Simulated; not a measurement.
Method: DFT PBE, scalar-relativistic, plane waves, PAW. All cells share a 420 eV cutoff and Γ-centred k meshes spaced at most about 0.3 Å⁻¹ (about 0.25 or finer for metals, 2π included). No spin polarisation.

All energies are static (0 K, no zero-point motion).

Two forms of In₂Se₃ were relaxed alike.

A.

```
CELL_PARAMETERS angstrom
2.07344 1.19710 9.70977
-2.07344 1.19710 9.70977
0.00000 -2.39420 9.70977
ATOMIC_POSITIONS crystal
In 0.71276 0.71276 0.71276
In 0.25163 0.25163 0.25163
Se 0.79802 0.79802 0.79802
Se 0.54216 0.54216 0.54216
Se 0.99843 0.99843 0.99843
```

B.

```
CELL_PARAMETERS angstrom
7.34867 0.00000 0.00000
-3.67433 6.36413 0.00000
0.00000 0.00000 19.94370
ATOMIC_POSITIONS crystal
In 0.33878 0.98932 0.00116
In 0.01068 0.34946 0.33450
In 0.99836 0.69701 0.47175
In 0.00164 0.30299 0.97175
In 0.98932 0.65054 0.83450
In 0.34946 0.33878 0.16783
In 0.65054 0.66122 0.66783
In 0.66122 0.01068 0.50116
In 0.30135 0.99836 0.63841
In 0.30299 0.30135 0.80508
In 0.69865 0.00164 0.13841
In 0.69701 0.69865 0.30508
Se 0.68061 0.02417 0.63492
Se 0.62990 0.66991 0.45103
Se 0.93437 0.27048 0.82905
Se 0.95999 0.62990 0.61770
Se 0.34356 0.31939 0.30159
Se 0.06563 0.72952 0.32905
Se 0.97583 0.65644 0.96825
Se 0.66991 0.04001 0.28437
Se 0.31939 0.97583 0.13492
Se 0.27048 0.33611 0.66239
Se 0.66389 0.93437 0.99572
Se 0.33611 0.06563 0.49572
Se 0.65644 0.68061 0.80159
Se 0.33009 0.95999 0.78437
Se 0.72952 0.66389 0.16239
Se 0.37010 0.33009 0.95103
Se 0.04001 0.37010 0.11770
Se 0.02417 0.34356 0.46825
```

Task: Which is lower in energy, and by how much?

Result: B is lower, by 0.32 eV/atom. A has space group R3m (No. 160), 28.9 Å³/atom and no gap on its mesh; B has space group P6_1 (No. 169), 31.1 Å³/atom and a gap of 1.07 eV. Counting Se atoms around In (those within 1.25 times the shortest such distance or 1.15 times the sum of covalent radii, 1.27 where that leaves under three; a plus sign parts nearer from farther groups; a slash parts the counts of unlike sites), A has In 1+3/3+3 and B has In 4/5. Origin: A, reached from a cell as deposited in COD; B, reached from a Materials Project cell.

No dispersion correction is applied, so the spacing and binding between layers, chains or molecules are poorly described (R3m), and this can change margins and order among such cells. Kohn–Sham gaps at this level usually fall short of measured ones. The zero gap of R3m may come from the functional, which often closes small gaps.
